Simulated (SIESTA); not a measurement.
Runs of SIESTA 5.4.2 on InTe. Symmetry: Fm-3m, No. 225, cubic system. The conventional cell has a = 6.160 Å, b = 6.160 Å, c = 6.160 Å, α = 90.00°, β = 90.00°, γ = 90.00°. Around Te (site symmetry m-3m) lie 6 In at 3.08 Å. Around In (site symmetry m-3m) lie 6 Te at 3.08 Å. 

```tsv
task	level	potentials or basis	spin	cell	k mesh	smearing	density-matrix tolerance	hamiltonian tolerance	energy shift	other keys	gap on the mesh (eV)	pressure (GPa)	moment (μB)
electrostatic potential	LDA	PseudoDojo 0.4 standard (PBE files, fully relativistic), DZP (energy shift 0.01 Ry)	non-collinear, ferromagnetic start, SOC	atoms moved at random, drawn with an rms of 0.05 Å	6 × 6 × 6	fermi-dirac 0.05 eV	-	-	0.01 Ry	-	none	-0.8	0.00
band structure	xPBE	PseudoDojo 0.4 standard (PBE files, fully relativistic), DZ (energy shift 0.01 Ry)	non-collinear, zero start, SOC	cell strained at random at fixed volume	6 × 7 × 6	fermi-dirac 0.05 eV	-	-	0.01 Ry	-	none	3.9	0.00
electrostatic potential	OLYP	unnamed code (PBE files), SZP (energy shift 0.003 Ry; radii capped at 9.5 bohr)	off	as given	8 × 8 × 8	methfessel-paxton 0.025 eV	-	-	0.003 Ry	smearing = methfessel-paxton; width = 0.025; shift = 0.003	none	5.7	-
single point	LDA	PseudoDojo 0.4 standard (PBE files, fully relativistic), DZP (energy shift 0.02 Ry)	non-collinear, ferromagnetic start, SOC	volume scaled by 0.92	6 × 6 × 6	fermi-dirac 0.05 eV	1e-07	0.1 eV	0.02 Ry	dm_tol = 1e-07; h_tol = 0.1	none	(a)	0.00
```

Alike in all rows: grid cutoff 500 Ry.

Problem. Estimate the missing entries.

Solution. (a) 2.5.

Caveats: the potentials were made for another functional, which shifts forces and pressure; the basis of atomic orbitals isn't converged, which shifts pressures, moduli and gaps; semicore shells carry a single zeta, which can move pressures by several GPa and volumes by a few percent (some runs); the basis has no polarisation orbitals (some runs).

A k mesh can miss the band edges, and rows without SOC leave out spin-orbit coupling on In, Te.

A gap of «none» marks a metal or a gap under the smearing width.

Runs at the PBE level aren't shown here.

Cost: 4 timed runs behind this (inputs of 2 atoms) took 21 to 66 s of wall time each, on one thread of Arm Neoverse V1. Of these: xPBE band structure with spin-orbit coupling, 21 s; LDA single point with spin-orbit coupling, 58 s. Each time covers all that its run computed. The hosts were shared with other jobs.
